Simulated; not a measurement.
**VSe2 under changes of volume**

One of the cells (19.533 Å³/atom); the others are scaled copies at fixed shape and fractional positions:

```xyz
3
Lattice="3.3325 0.0000 0.0000 -1.6662 2.8860 0.0000 0.0000 0.0000 6.0928" Properties=species:S:1:pos:R:3 pbc="T T T"
Se    1.6662    0.9620    4.5696
Se    0.0000    1.9240    1.5232
V     0.0000    0.0000    0.0000
```

* Program: an electronic-structure code
* Functional: r2SCAN
* Potentials or basis: built-in PAW
* Cutoff: 500 eV (not typed: the program's choice for these potentials)
* k mesh: 9 × 9 × 5
* Occupations: fermi-dirac, width 0.05 eV
* Spin: collinear spin, ferromagnetic start
* Starting moments: [0.0, 0.0, 2.0] μB

| volume (Å³/atom) | energy over the lowest point (meV/atom) | pressure (GPa) | moment (μB per cell) | largest force (eV/Å) |
| --- | --- | --- | --- | --- |
| 18.736 | 58.14 | 10.2 | 0.87 | 0.922 |
| 19.134 | ? | ? | ? | ? |
| 19.533 | 19.12 | 5.9 | 1.01 | 0.394 |
| 19.931 | 7.15 | 3.9 | 1.05 | 0.167 |
| 20.330 | 0.00 | 2.0 | 1.06 | 0.042 |

Q: What does the run at 19.134 Å³/atom give?

A: Energy over the lowest point 36.03 meV/atom; pressure 7.9 GPa; moment 0.94 μB per cell; largest force 0.645 eV/Å.

Worked out: A Birch-Murnaghan fit of order 2 (a polynomial in V^(-2/3)) to the other rows has its minimum at 20.86 Å³/atom, just outside them, with B0 = V·E''(V) = 76 GPa at fixed shape and positions, which overstates the stiffness. It gives 35.87 meV/atom at 19.134 Å³/atom, against the run's 36.03, and -dE/dV = 7.8 GPa, against 7.9. A parabola through the other rows of the moment, of slope 0.178 μB per Å³/atom there, gives 0.95 μB, against the run's 0.94.

Energies are extrapolated to zero smearing.

Caveats: the magnetic or orbital state may not be the lowest; the PAW data sets come from PBE, with cores solved anew for the run's functional, which leaves a small shift of forces and pressure.

Timing: 5 timed runs behind this (r2SCAN single point; inputs of 3 atoms) took 19 to 21 s of wall time each (median 20 s), on 2 threads of AMD EPYC 7R13 (Zen 3). Launch command: `dft run input.yaml --threads 2 --pin off --max-ram 5632MiB --backend cpu --events-out ev --progress --plain --runs-dir out`. The hosts were shared, and the program was a development build.
